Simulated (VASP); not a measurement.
Runs of VASP 6.6.1 on TaSe2. It takes space group P-3m1 (No. 164, trigonal). Conventional cell: a = 3.510 Å, b = 3.510 Å, c = 6.600 Å, α = 90.00°, β = 90.00°, γ = 120.00°. Ta (site symmetry -3m) is surrounded by 6 Se at 2.60 Å. Around Se (site symmetry 3m) lie 3 Ta at 2.60 Å. The cell is a database's computed one.

| task | level | potentials or basis | spin | U | cell | k mesh | cutoff (eV) | smearing | LDAUTYPE | hund's J | atoms held fixed (from 0) | other keys | gap on the mesh (eV) | pressure (GPa) | moment (μB) | largest force (eV/Å) |
| --- | --- | --- | --- | --- | --- | --- | --- | --- | --- | --- | --- | --- | --- | --- | --- | --- |
| relaxation of cell and atoms | BLYP+D3(BJ) | VASP PAW PBE potentials, release 64 (Ta_pv, Se) | off | - | relaxed | 9 × 9 × 4 | 600 | fermi-dirac 0.05 eV | - | - | - | - | none | -0.1 | - | - |
| density of states | r2SCAN+U | VASP PAW PBE potentials, release 64 (Ta_pv, Se) | off | Ta d U = 5.3 eV | as given | 9 × 9 × 4 | 520 | gaussian 0.01 eV | - | - | - | ALGO = VeryFast | none | 4.4 | - | 0.46 |
| band structure | TPSS | VASP PAW PBE potentials, release 64 (Ta_pv, Se) | off | - | as given | 9 × 9 × 4 | 520 | fermi-dirac 0.05 eV | - | - | - | - | - | 0.5 | - | (c) |
| single point | vdW-DF | VASP PAW PBE potentials, release 64 (Ta_pv, Se) | collinear, ferromagnetic start | - | as given | 9 × 9 × 4 | 520 | gaussian 0.1 eV | - | - | - | - | none | 5.4 | 0.00 | (d) |
| single point | PBE | VASP PAW PBE potentials, release 64 (Ta_pv, Se) | off | - | as given | 9 × 9 × 4 | 520 | gaussian 0.02 eV | - | - | - | - | none | 1.4 | - | 0.34 |
| band structure | MS2 | VASP PAW PBE potentials, release 64 (Ta_pv, Se) | off | - | as given | 9 × 9 × 4 | 520 | fermi-dirac 0.05 eV | - | - | - | - | - | (a) | - | - |
| single point | PBE | VASP PAW PBE potentials, release 64 (Ta, Se) | off | - | as given | 9 × 9 × 4 | 500 | gaussian 0.02 eV | - | - | - | - | none | (b) | - | 0.28 |
| single point | PBEsol+rVV10+U | VASP PAW PBE potentials, release 64 (Ta_pv, Se) | off | Ta d U = 4.5 eV, J = 0.5 eV | as given | 9 × 9 × 4 | 520 | gaussian 0.1 eV | 1 | 0.5 | - | - | none | 0.5 | - | 0.42 |
| single point | revPBE+D4 | VASP PAW PBE potentials, release 64 (Ta_sv_GW, Se_GW) | off | - | cell strained at random at fixed volume | 9 × 9 × 4 | 600 | tetrahedron | - | - | - | - | none | -1.2 | - | 0.49 |
| relaxation of the atoms | PBEsol+D4 | VASP PAW PBE potentials, release 54 (Ta_pv, Se) | collinear, ferromagnetic start, SOC | - | atoms relaxed from: volume scaled by 0.96 | 7 × 7 × 3 | 520 | gaussian 0.05 eV | - | - | [0] | - | - | -3.5 | 0.00 | - |
| band structure | revTPSS | VASP PAW PBE potentials, release 64 (Ta_pv, Se) | off | - | as given | 9 × 9 × 4 | 520 | fermi-dirac 0.05 eV | - | - | - | - | - | -1.3 | - | 0.19 |

**Question.** Estimate the missing entries.

**Answer.** (a) -1.7; (b) 0.9; (c) 0.32; (d) 0.75.

Caveats: the PAW data sets were made with another functional, which shifts forces and pressure a little (some runs); this functional lacks dispersion, which binds the layers, so the pressure and a relaxed spacing across them are unreliable (some runs); spin-orbit coupling is left out, which moves the levels of the heavy elements (some runs); U without spin polarisation on a metal has little footing (some runs); pairwise dispersion overbinds metals, which lowers pressure and volume (some runs); tetrahedron occupations give inexact forces and stress in metals (some runs).

A k mesh can miss the band edges, and rows without SOC leave out spin-orbit coupling on Se, Ta.

A gap of «none» marks a metal or a gap under the smearing width.

The runs don't all hold the same shells in valence.

Timing: 11 timed runs behind this (inputs of 3 atoms) took 37 s to 11 min of wall time each (median 5.5 min), on one MPI rank of various Intel Xeon processors. Of these: PBE single point (2 runs), 37 to 38 s each; vdW-DF single point, 2.9 min; BLYP+D3(BJ) cell relaxation, 5.5 min; TPSS band structure, 7.2 min; revTPSS band structure, 8.1 min; PBEsol+D4 relaxation with spin-orbit coupling, 11 min. Launch command of the longest: `mpirun -np 1 vasp_ncl > vasp.out`. The times give a sense of scale, and aren't a controlled comparison. The hosts were shared with other jobs, which can slow a run.
